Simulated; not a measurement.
Level of theory: DFT PBE, scalar-relativistic, plane waves, PAW. All cells share a 420 eV cutoff and Γ-centred k meshes spaced at most about 0.3 Å⁻¹ (2π included). Spin is collinear.

These are static total energies at zero pressure.

Two forms of Cs2MnS2 were relaxed alike.

A. (parallel moments up to 3.8 μB)

```
CELL_PARAMETERS angstrom
5.83057 0.00000 0.00000
-2.91529 5.04942 0.00000
0.00000 0.00000 9.82818
ATOMIC_POSITIONS crystal
Cs 0.33333 0.66667 0.78638
Cs 0.66667 0.33333 0.21362
Mn 0.00000 0.00000 0.50000
S 0.00000 0.00000 0.72419
S 0.00000 0.00000 0.27581
```

B. (parallel moments up to 3.8 μB)

```
CELL_PARAMETERS angstrom
5.83059 0.00000 0.00000
-2.91529 5.04944 0.00000
0.00000 0.00000 12.57635
ATOMIC_POSITIONS crystal
Cs 0.33333 0.66667 0.72498
Cs 0.33333 0.66667 0.27502
Mn 0.66667 0.33333 0.50000
S 0.66667 0.33333 0.32468
S 0.66667 0.33333 0.67532
```

Question: Which would you expect to be lower, and how large is the difference?

Answer: A is lower, by 4 meV/atom. A has space group P-3m1 (No. 164), 57.9 Å³/atom and a gap of 0.65 eV on its mesh; B has space group P-6m2 (No. 187), 74.1 Å³/atom and a gap of 0.66 eV. Counting S atoms around Cs and Mn (those within 1.25 times the shortest such distance or 1.15 times the sum of covalent radii), A and B both have Cs 3, Mn 2. Both come from invented guesses. The lowest form computed isn't among them: it has space group Ibam (No. 72), 33.2 Å³/atom, is reached from a Materials Project cell and lies 0.33 eV/atom below the best shown.

No dispersion correction is applied, so the spacing and binding between layers, chains or molecules are poorly described (P-6m2), and this can change margins and order among such cells. Kohn–Sham gaps at this level usually fall short of measured ones. No Hubbard U is applied to the 3d shell of Mn. Another magnetic order may lie lower. Cells relaxed within their symmetry can be saddle points. Some types were kept out of the candidates beforehand, so the set may lack a known form.
